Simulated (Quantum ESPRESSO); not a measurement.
A run of Quantum ESPRESSO 7.5 is set up as follows.

pw.in

```
&CONTROL
  calculation = 'scf'
  prefix = 'pwscf'
  outdir = './tmp'
  pseudo_dir = './pseudo'
  tprnfor = .true.
  tstress = .true.
  disk_io = 'low'
/
&SYSTEM
  ibrav = 0
  nat = 2
  ntyp = 2
  ecutwfc = 66
  nbnd = 20
  input_dft = 'XC-000I-000I-120L-135L-000I-000I'
  occupations = 'smearing'
  smearing = 'fd'
  degauss = 0.00367493
/
&ELECTRONS
  conv_thr = 4d-10
  electron_maxstep = 120
  mixing_beta = 0.5
/
ATOMIC_SPECIES
Hg   200.5920 Hg_ONCV_PBE-1.2.upf
S     32.0600 S_ONCV_PBE-1.2.upf
CELL_PARAMETERS bohr
   0.0000000000    5.2737815282    5.2737815282
   5.2737815282    0.0000000000    5.2737815282
   5.2737815282    5.2737815282    0.0000000000
ATOMIC_POSITIONS bohr
Hg     0.0000000000    0.0000000000    0.0000000000
S      5.2737815282    5.2737815282    5.2737815282
K_POINTS automatic
8 8 8 0 0 0
```

File bands.in:

```
&CONTROL
  calculation = 'bands'
  prefix = 'pwscf'
  outdir = './tmp'
  pseudo_dir = './pseudo'
  disk_io = 'low'
  verbosity = 'high'
/
&SYSTEM
  ibrav = 0
  nat = 2
  ntyp = 2
  ecutwfc = 66
  nbnd = 20
  input_dft = 'XC-000I-000I-120L-135L-000I-000I'
  occupations = 'smearing'
  smearing = 'fd'
  degauss = 0.00367493
/
&ELECTRONS
  conv_thr = 1d-08
  electron_maxstep = 120
  mixing_beta = 0.5
  diago_full_acc = .true.
  startingwfc = 'random'
/
ATOMIC_SPECIES
Hg   200.5920 Hg_ONCV_PBE-1.2.upf
S     32.0600 S_ONCV_PBE-1.2.upf
CELL_PARAMETERS bohr
   0.0000000000    5.2737815282    5.2737815282
   5.2737815282    0.0000000000    5.2737815282
   5.2737815282    5.2737815282    0.0000000000
ATOMIC_POSITIONS bohr
Hg     0.0000000000    0.0000000000    0.0000000000
S      5.2737815282    5.2737815282    5.2737815282
K_POINTS crystal
60
 0.0000000000  0.0000000000  0.0000000000 1
 0.0625000000  0.0000000000  0.0625000000 1
 0.1250000000  0.0000000000  0.1250000000 1
 0.1875000000  0.0000000000  0.1875000000 1
 0.2500000000  0.0000000000  0.2500000000 1
 0.3125000000  0.0000000000  0.3125000000 1
 0.3750000000  0.0000000000  0.3750000000 1
 0.4375000000  0.0000000000  0.4375000000 1
 0.5000000000  0.0000000000  0.5000000000 1
 0.5000000000  0.0625000000  0.5625000000 1
 0.5000000000  0.1250000000  0.6250000000 1
 0.5000000000  0.1875000000  0.6875000000 1
 0.5000000000  0.2500000000  0.7500000000 1
 0.4375000000  0.3125000000  0.7500000000 1
 0.3750000000  0.3750000000  0.7500000000 1
 0.3375000000  0.3375000000  0.6750000000 1
 0.3000000000  0.3000000000  0.6000000000 1
 0.2625000000  0.2625000000  0.5250000000 1
 0.2250000000  0.2250000000  0.4500000000 1
 0.1875000000  0.1875000000  0.3750000000 1
 0.1500000000  0.1500000000  0.3000000000 1
 0.1125000000  0.1125000000  0.2250000000 1
 0.0750000000  0.0750000000  0.1500000000 1
 0.0375000000  0.0375000000  0.0750000000 1
 0.0000000000  0.0000000000  0.0000000000 1
 0.0625000000  0.0625000000  0.0625000000 1
 0.1250000000  0.1250000000  0.1250000000 1
 0.1875000000  0.1875000000  0.1875000000 1
 0.2500000000  0.2500000000  0.2500000000 1
 0.3125000000  0.3125000000  0.3125000000 1
 0.3750000000  0.3750000000  0.3750000000 1
 0.4375000000  0.4375000000  0.4375000000 1
 0.5000000000  0.5000000000  0.5000000000 1
 0.5250000000  0.4500000000  0.5250000000 1
 0.5500000000  0.4000000000  0.5500000000 1
 0.5750000000  0.3500000000  0.5750000000 1
 0.6000000000  0.3000000000  0.6000000000 1
 0.6250000000  0.2500000000  0.6250000000 1
 0.5833333333  0.2500000000  0.6666666667 1
 0.5416666667  0.2500000000  0.7083333333 1
 0.5000000000  0.2500000000  0.7500000000 1
 0.5000000000  0.2857142857  0.7142857143 1
 0.5000000000  0.3214285714  0.6785714286 1
 0.5000000000  0.3571428571  0.6428571429 1
 0.5000000000  0.3928571429  0.6071428571 1
 0.5000000000  0.4285714286  0.5714285714 1
 0.5000000000  0.4642857143  0.5357142857 1
 0.5000000000  0.5000000000  0.5000000000 1
 0.4821428571  0.4821428571  0.5357142857 1
 0.4642857143  0.4642857143  0.5714285714 1
 0.4464285714  0.4464285714  0.6071428571 1
 0.4285714286  0.4285714286  0.6428571429 1
 0.4107142857  0.4107142857  0.6785714286 1
 0.3928571429  0.3928571429  0.7142857143 1
 0.3750000000  0.3750000000  0.7500000000 1
 0.6250000000  0.2500000000  0.6250000000 1
 0.5937500000  0.1875000000  0.5937500000 1
 0.5625000000  0.1250000000  0.5625000000 1
 0.5312500000  0.0625000000  0.5312500000 1
 0.5000000000  0.0000000000  0.5000000000 1
```

Potentials or basis: SG15 PBE 1.2.

Run with:

```console
$ OMP_NUM_THREADS=1 pw.x -in pw.in > pw.out
$ OMP_NUM_THREADS=1 pw.x -in bands.in > bands.out
```

(1) What does it give for the pressure?

(2) Predict the band gap on the k mesh.

## Answers

(1) -4.2 GPa.

(2) none (metal or under the smearing width).

Caveat: the potentials were made for another functional, which shifts forces and pressure; spin-orbit coupling is left out, which moves the levels of the heavy elements.

Cost: the AM05 band structure behind this (2 atoms in its input) took 79 s of wall time on one thread of Arm Neoverse V1. The host was shared with other jobs.
